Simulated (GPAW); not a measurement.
ZrN:

```
Zr N
1.0
     0.00000    2.30000    2.30000
     2.30000    0.00000    2.30000
     2.30000    2.30000    0.00000
Zr N
1 1
Direct
  0.50000 0.50000 0.50000
  0.00000 0.00000 0.00000
```

- Program: GPAW 26.7.0
- Task: relaxation of cell and atoms
- Functional: PBEsol
- Dispersion: D3(BJ)
- Potentials or basis: PAW data sets generated in the run's folder for this functional
- Cutoff: 800 eV
- Basis: pw
- k mesh: 10 × 10 × 10
- Occupations: fermi-dirac, width 0.05 eV
- Spin: no spin polarisation

At the start: pressure -15.2 GPa; volume 12.17 Å³/atom.

**Question.** How do energy, volume and symmetry change on relaxing?

**Answer.** Over 4 steps the energy falls by 33.5 meV/atom and the volume is 11.45 Å³/atom (-5.9 %); space group Fm-3m (No. 225, to 0.05 Å).

Step by step:
| step | energy change (eV) | largest force (eV/Å) | pressure (GPa) | volume (Å³) |
| --- | --- | --- | --- | --- |
| 1 | 0.0000 | 0.0000 | -15.22 | 24.33 |
| 2 | -0.0442 | 0.0000 | -9.51 | 23.74 |
| 3 | -0.0668 | 0.0000 | 0.76 | 22.84 |
| 4 | -0.0671 | 0.0000 | -0.04 | 22.90 |

Final structure:
```
CELL_PARAMETERS angstrom
0.00000 2.25397 2.25397
2.25397 0.00000 2.25397
2.25397 2.25397 0.00000
ATOMIC_POSITIONS crystal
Zr 0.50000 0.50000 0.50000
N 0.00000 0.00000 0.00000
```

Caveat: the real-space grid changes only in steps as the cell moves; pairwise dispersion overbinds metals, which lowers pressure and volume.

The PBEsol+D3(BJ) cell relaxation behind this (2 atoms in its input) took 80 s of wall time on one thread of Arm Neoverse V2. The host was shared with other jobs.
